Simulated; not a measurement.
A plane-wave DFT run (scalar-relativistic PAW potentials unless the input names others): input and command.

```yaml
crystal:
  lattice:
    - [-6.7775137269, 0.0, 0.0]
    - [0.0, 6.7775137269, 0.0]
    - [0.0, 0.0, -6.7775137269]
  atoms:
    - { symbol: Tl, position: [1.0045590687, 0.4942641948, 0.4961016423] }
    - { symbol: Tl, position: [0.4680865192, 0.0401506363, 0.5272885037] }
    - { symbol: Tl, position: [0.5045590687, 0.4942641948, -0.0038983577] }
    - { symbol: Tl, position: [1.0045590687, -0.0057358052, -0.0038983577] }
    - { symbol: Br, position: [0.0045590687, 0.4942641948, -0.0038983577] }
    - { symbol: Br, position: [0.5045590687, -0.0057358052, -0.0038983577] }
    - { symbol: Br, position: [0.5045590687, 0.4942641948, 0.4961016423] }
    - { symbol: Br, position: [0.0045590687, -0.0057358052, 0.4961016423] }
basis:
  ecutwfc: 420
  xc_grid: 4
kpoints:
  mp_grid: { grid: [4, 4, 4] }
hamiltonian:
  xc: pbe
  dispersion: d3bj
scf:
  occupations: { method: gaussian, width: 0.05 }
output:
  forces: true
  eigenvalues: true
  stress: true
```

```bash
dft run input.yaml --threads 1 --pin off --max-ram 2560MiB --backend cpu --events-out ev --progress --plain --runs-dir out
```

Abridged log:
```
Pseudopotentials: kind: paw
Pseudopotential: Tl, paw, valence charge 13, recommended cutoff 420 eV (normal)
Pseudopotential: Br, paw, valence charge 7, recommended cutoff 420 eV (normal)
Functional definition: PBE
Crystal: 8 atoms, lattice volume = 311.323 Å³
Basis set: ecut = 420 eV, 6043 PW (Γ), exchange–correlation on 192×192×192 points (64 copies of the dense FFT grid, shifted against one another)
Bands: 48, of which v1, the nominal top of the filled ones, is band 40 counted from 1 (39 counted from 0)
Symmetry: 1 space group operations
Space group: P1 (ITA 1), of the structure as read, at distance tolerance 6.8e-5 Å
k-points: 36 of 64 (time reversal used)
Initial density: superposition of atomic densities (neutral atoms: chi_scale 0, normalization atom), corrected by the library's trained network
Initial wavefunctions: pseudopotential atomic-orbital guess
Functional: x = pbe(κ = 0.804, μ = 0.21951497), c = pbe(β = 0.06672455)
SCF iter   1: F=—  HF=-56918.206355 eV  |F-HF|=—  |Δ(HF+E_count)|=         —  Δρ=6.48e-4  dr2=1.52e-3  ethr=1.77e-3  ⟨swp⟩=6.9  Hψ=6403  notcnv=0
SCF iter   2: F=—  HF=-56918.201545 eV  |F-HF|=—  |Δ(HF+E_count)|=   4.81e-3  Δρ=2.69e-4  dr2=2.63e-4  ethr=1.90e-6  ⟨swp⟩=3.0  Hψ=4372  notcnv=0  defer=5
SCF iter   3: F=—  HF=-56918.201847 eV  |F-HF|=—  |Δ(HF+E_count)|=   3.02e-4  Δρ=1.09e-4  dr2=5.64e-5  ethr=3.29e-7  ⟨swp⟩=2.0  Hψ=2343  notcnv=0  defer=5
SCF iter   4: F=—  HF=-56918.201902 eV  |F-HF|=—  |Δ(HF+E_count)|=   5.49e-5  Δρ=3.06e-5  dr2=7.87e-6  ethr=7.04e-8  ⟨swp⟩=2.0  Hψ=3001  notcnv=0  defer=5
SCF iter   5: F=—  HF=-56918.201918 eV  |F-HF|=—  |Δ(HF+E_count)|=   1.62e-5  Δρ=6.81e-6  dr2=3.25e-7  ethr=9.84e-9  ⟨swp⟩=2.0  Hψ=3006  notcnv=0  defer=5
SCF iter   6: F=-56918.201918 eV  HF=-56918.201918 eV  |F-HF|=1.67e-8  |Δ(HF+E_count)|=   5.05e-7  Δρ=2.41e-6  dr2=2.84e-8  ethr=1.25e-10  ⟨swp⟩=9.6  Hψ=8727  notcnv=0
WARN: dispersion: an atom stands within reach of a switch of its C6 between two reference coordination numbers of its element: through that C6 alone, e_disp changes by 0.025 eV or more while the distances to its neighbours run over a stretch of 0.05 Å that contains this geometry (sites counted from 0 in the run's list of atoms or, in a supercell that it derives, in that cell's: here a list of 8) — site 0 (Tl): coordination number 2.245 (about 1.92 to 2.57 with every neighbour 0.05 Å farther or nearer), switch near 2.436 between the references 1.930 (weight 0.82) and 2.942 (weight 0.17), e_disp ...
SCF 1 converged in 6 iterations: F = -56918.201918 eV  dr2 = 2.84e-8
SCF converged after 6 iterations
Free energy (F): -56918.201918 eV
Harris-Foulkes:  -56918.201918 eV  (|F-HF|=1.67e-8)
Internal energy: -56918.201918 eV  (E = F + TS)
E sigma→0 (E₀):  -56918.201918 eV
Fermi energy:    4.340643 eV
  E_disp       = -1.902281  (pairwise vdW)
--- Forces (eV/Å), atoms counted from 1 ---
  atom   1  Tl     0.04962837     0.06044744     0.00990642
  atom   2  Tl    -0.28630592    -0.37931824     0.23981764
  atom   3  Tl    -0.01135221     0.05894906    -0.04200795
  atom   4  Tl     0.04589257    -0.01369224    -0.03983327
  atom   5  Br    -0.00710061    -0.00884133     0.00609967
  atom   6  Br    -0.00062908     0.00063647    -0.18080327
  atom   7  Br    -0.00486990     0.28276846     0.00468199
  atom   8  Br     0.21476527    -0.00091044     0.00210595
--- Stress (GPa, compression-positive) ---
        0.400904      -0.029383       0.020651
       -0.029383       0.474833       0.025549
        0.020651       0.025549       0.367435
  P = ⅓ Tr σ = 0.4144 GPa (4.144 kbar)
```

Apart from outputs and empty bands, the input differs from a reference run on usual settings in basis.xc_grid: not typed → 4. The reference, at the same geometry (not necessarily relaxed), gave pressure 0.41 GPa, largest force 0.532 eV/Å, gap on the mesh 2.18 eV. This run converged in 6 SCF iterations (reference: 6) with an energy at zero smearing within 0.01 meV/atom of the reference's, pressure 0.41 GPa, largest force 0.532 eV/Å, gap on the mesh 2.18 eV.

It took 40 s on 1 thread of Arm Neoverse V1, on a shared host, peak memory 0.83 GiB.